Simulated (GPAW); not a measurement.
Here is a GPAW 26.7.0 calculation.

Contents of run.py:

```python
from ase import Atoms
from ase.filters import FrechetCellFilter
from ase.io import write
from ase.optimize import BFGS
from gpaw import GPAW, PW, setup_paths

setup_paths.insert(0, '.')

atoms = Atoms(['Sn', 'Se', 'S'],
              cell=[[3.76020271, 0.0, 0.0],
                    [-1.880101355, 3.2564310702, 0.0],
                    [0.0, 0.0, 6.36402501]],
              scaled_positions=[[0.3333333333, 0.6666666667, 0.00764606],
                                [0.0, 0.0, 0.7577104],
                                [0.6666666667, 0.3333333333, 0.23464454]],
              pbc=True)

calc = GPAW(mode=PW(600),
            xc='PBEsol',
            kpts={'size': (6, 6, 3), 'gamma': True},
            occupations={'name': 'fermi-dirac', 'width': 0.05},
            nbands=24,
            convergence={'density': 1e-05, 'forces': 0.0001},
            maxiter=150,
            txt='gpaw.txt')
atoms.calc = calc
opt = BFGS(FrechetCellFilter(atoms), trajectory='relax.traj', logfile='-')
done = opt.run(fmax=0.02, steps=60)
calc.write('gs.gpw')
write('result.traj', atoms)
print('Converged:', done)
print('Cell:', atoms.cell.cellpar().round(4))
print('Volume:', round(atoms.get_volume(), 4))
print(atoms.get_scaled_positions().round(5))
```

Potentials or basis: PAW data sets generated in the run's folder for this functional, pw.

Launch:

```console
$ gpaw-setup -f PBEsol S Se Sn
$ OMP_NUM_THREADS=1 python run.py
```

(1) What does it give for the relaxed cell?

(2) Estimate the space group after relaxing (to 0.05 Å).

(3) Predict the relaxed volume.

(4) Predict the band gap on the k mesh.

Answers

(1) a = 3.731 Å, b = 3.731 Å, c = 6.157 Å, α = 90.00°, β = 90.00°, γ = 120.00°.

(2) P3m1 (No. 156).

(3) 24.75 Å³/atom.

(4) 0.88 eV, indirect (least direct gap 1.34 eV).

Caveat: the real-space grid changes only in steps as the cell moves; spin-orbit coupling is left out, which moves the levels of the heavy elements; an odd mesh through Γ misses points on the zone boundary, where band edges often lie; this functional lacks dispersion, which binds the layers, so the pressure and a relaxed spacing across them are unreliable.

Cost: the PBEsol cell relaxation behind this (3 atoms in its input) took 3.7 min of wall time on one thread of Intel Xeon Platinum 8375C (Ice Lake). The host was shared with other jobs, which can slow a run.
